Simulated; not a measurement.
# LuPO4: do the settings matter for the field gradients?

Cell: a structure deposited in the COD (listed for 1173 K), taken as it stands.

```cif
data_LuPO4
_symmetry_space_group_name_H-M 'I4_1/amd:1'
_symmetry_Int_Tables_number 141
_cell_length_a 6.8249
_cell_length_b 6.8249
_cell_length_c 5.9932
_cell_angle_alpha 90.000
_cell_angle_beta 90.000
_cell_angle_gamma 90.000
loop_
_atom_site_label
_atom_site_type_symbol
_atom_site_symmetry_multiplicity
_atom_site_Wyckoff_symbol
_atom_site_fract_x
_atom_site_fract_y
_atom_site_fract_z
Lu Lu 4 a 0.0000 0.5000 0.2500
P P 4 b 0.0000 0.0000 0.5000
O O 16 h 0.0000 0.1760 0.3417
```

One atom of each set is listed; the run and its k-mesh use a cell of 12 atoms with edges of 5.68, 5.68, 5.68 Å.

Reference run. Computed with an electronic-structure code: DFT, PBE, plane waves and PAW, scalar-relativistic, 420 eV cutoff, Γ-centred 5×5×5 k-points, Fermi–Dirac smearing 0.02 eV.

Problem. The input is changed as follows: `total_charge`: not typed → -1. What happens to V_zz (10²¹ V/m²) and η?

Solution. 

```tsv
site	V_zz reference	η reference	V_zz changed	η changed
Lu	-3.59	0.00	3.59	0.00
P	-0.48	0.00	0.12	0.00
O	8.76	0.27	8.64	0.27
```

The largest change of V_zz is on Lu, from -3.59 to 3.59. In per cent, |V_zz| changes by -1 on O (all sites that start above 2, bar those whose gradient vanishes or changes sign or whose main axis turns by over 40°). V_zz changes sign on Lu (same axis), P (same axis). The changed cell holds a charge of -1 on a uniform background, so it isn't the neutral crystal. It has an odd number of electrons and no spin polarisation, so the extra carrier is shared by both spins and spread out, where a real one carries spin and can localise. The gap no longer holds the Fermi energy in the changed run, so its gradients also hang on the k-mesh and the smearing. SCF iterations: 8 and 10.

On the reference run: The calculated pressure of 5 GPa (PBE) comes partly from the unrelaxed atoms: it is 2.4 GPa once they are relaxed in the same cell. The largest force is 1.2 eV/Å, so the atoms aren't at the calculated equilibrium and relaxing them would move these values. Without spin–orbit coupling the gradients at and beside Lu can be off by some per cent, at some sites by more.

Time and hardware: 3 timed runs behind this (inputs of 12 atoms) needed 19 to 51 s of wall time each, on one thread of Arm Neoverse V1. Launch command: `dft run input.yaml --threads 1 --pin off --max-ram 2560MiB --backend cpu --events-out ev --progress --plain --runs-dir out`. The hosts were shared, and the program was a development build.
